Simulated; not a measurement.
Cell and atoms are relaxed with the symmetry kept. Start:

```cif
data_structure
_symmetry_space_group_name_H-M 'P 1'
_symmetry_Int_Tables_number 1
_cell_length_a 4.5804
_cell_length_b 4.5804
_cell_length_c 4.5804
_cell_angle_alpha 90.000
_cell_angle_beta 90.000
_cell_angle_gamma 90.000
_cell_volume 96.09
loop_
_atom_site_label
_atom_site_type_symbol
_atom_site_fract_x
_atom_site_fract_y
_atom_site_fract_z
_atom_site_occupancy
Li1 Li 0.50000 0.50000 0.50000 1
In1 In 0.50000 0.00000 0.00000 1
In2 In 0.00000 0.50000 0.00000 1
In3 In 0.00000 0.00000 0.50000 1
```

Method: DFT PBE+D3(BJ), scalar-relativistic, plane waves, PAW.

Plane waves to 420 eV, a k mesh through Γ of 10×10×10 on the computed 4-atom cell and Gaussian smearing (0.10 eV); no spin polarisation.

Question: What does it relax to?

Answer: The volume falls by 1.45 Å³/atom to 22.57 Å³/atom, and the energy falls by 10.1 meV/atom. Final structure:
```yaml
crystal:
  lattice:
    - [4.48623, 0.00000, 0.00000]
    - [0.00000, 4.48623, 0.00000]
    - [0.00000, 0.00000, 4.48623]
  atoms:
    - { symbol: Li, position: [0.50000, 0.50000, 0.50000] }
    - { symbol: In, position: [0.50000, 0.00000, 0.00000] }
    - { symbol: In, position: [0.00000, 0.50000, 0.00000] }
    - { symbol: In, position: [0.00000, 0.00000, 0.50000] }
```

Run time: the PBE+D3(BJ) cell relaxation behind this (4 atoms in its input) took 37 s on one thread (processor not recorded). The program was a development build.
